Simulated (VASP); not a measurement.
Wanted: the native input for a VASP 6.6.1 run.

```yaml
Task: atomic charges
Functional: PBE
Potentials_or_basis: VASP PAW PBE potentials, release 64 (Cu, O)
Cutoff: 520 eV
k_mesh: 10 × 10 × 5
Occupations: gaussian, width 0.02 eV
Spin: no spin polarisation
Further_INCAR_settings: ALGO = Normal; EDIFF = 1e-07
```

The structure of CuO (Tenorite) lies in POSCAR:

```
CuO
1.0
    2.3446500000     -1.7134000000      0.0000000000
    2.3446500000      1.7134000000      0.0000000000
   -0.8605543552      0.0000000000      5.0594363927
Cu O
2 2
Direct
    0.4968000000      0.0032000000      0.5000000000
    0.0032000000      0.4968000000      0.0000000000
    0.4056000000      0.5714000000      0.7537000000
    0.5714000000      0.4056000000      0.2537000000
```

The input as run:

INCAR

```
ALGO = Normal
EDIFF = 1E-7
ENCUT = 520
GGA = PE
ISIF = 2
ISMEAR = 0
LASPH = T
LCHARG = F
LORBIT = 11
LREAL = F
LWAVE = F
NELM = 100
PREC = Accurate
SIGMA = 0.02
```

KPOINTS

```
k-points
0
Gamma
  10 10 5
```

Potentials or basis: VASP PAW PBE potentials, release 64 (Cu, O).

The run is started by

```console
$ cat potpaw_PBE.64/Cu/POTCAR potpaw_PBE.64/O/POTCAR > POTCAR
$ mpirun -np 1 vasp_std > vasp.out
```

Results of the run:

| Item | Value |
| --- | --- |
| Pressure | 6.3 GPa |
| Largest force | 0.788 eV/Å |
| Band gap on the k mesh | none (metal or under the smearing width) |
| Valence electrons inside the program's atomic spheres | Cu 9.91; O 4.96 |

Caveat: the run has no spin polarisation; semilocal functionals often make such compounds metallic where correlation or magnetic order opens a gap, which also shifts bond lengths.

Wall time 44 s on 1 thread of Intel(R) Xeon(R) 6975P-C (Granite Rapids), with other jobs on the host, peak memory 0.24 GiB.
